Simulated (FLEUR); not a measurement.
# MnAu in FLEUR: convergence with Kmax

The system is MnAu.

```
Au Mn
1.0
     3.20776    0.00000    0.00000
     0.00000    3.20776    0.00000
     0.00000    0.00000    3.20776
Au Mn
1 1
Direct
  0.00000 0.00000 0.00000
  0.50000 0.50000 0.50000
```

The cell comes from a database or a generator and needn't be the stable form of this composition.

| Quantity | Value |
| --- | --- |
| Program | FLEUR MaX-R8.1 (later development tree) |
| Task | convergence study |
| Functional | PBEsol |
| Potentials or basis | all-electron |
| Basis | FLAPW |
| Kmax | 2.6 1/bohr |
| k mesh | 6 × 6 × 6 |
| Occupations | fermi-dirac, width 0.05 eV |
| Spin | collinear spin, ferromagnetic start |
| Starting moments | [0.0, 4.001] μB |

These are the settings of the first run; the series varies Kmax, with any setting tied to it.

Hardware: 1 thread of Arm Neoverse V2 (shared host).

Problem. The values tried are 2.6, 3, 3.4, 3.8, 4.2, 4.6, 5, 5.5, loosest first. From which on does the energy stay within 1 meV/atom of the tightest run that finished?

Solution. From 4.6 on.

| Kmax | energy less the tightest run, at zero smearing (meV/atom) | largest site moment (μB) | SCF cycles | CPU time (s) | peak memory (GiB) |
| --- | --- | --- | --- | --- | --- |
| 2.6 | 1891.66 | 3.87 | 24 | 70 | 0.08 |
| 3 | 469.49 | 3.88 | 24 | 86 | 0.08 |
| 3.4 | 108.80 | 3.90 | 24 | 78 | 0.08 |
| 3.8 | 23.39 | 3.90 | 24 | 89 | 0.08 |
| 4.2 | 4.46 | 3.90 | 24 | 100 | 0.08 |
| 4.6 | 0.86 | 3.90 | 24 | 130 | 0.08 |
| 5 | 0.16 | 3.90 | 24 | 160 | 0.08 |
| 5.5 | 0.00 | 3.90 | 24 | 230 | 0.09 |

Against the tightest run, the largest site moment stays within 0.02 μB from 3.4 on. The tightest run that finished is the yardstick and may itself not be fully converged.

Spin-orbit coupling is left out, which matters for the levels of Au.
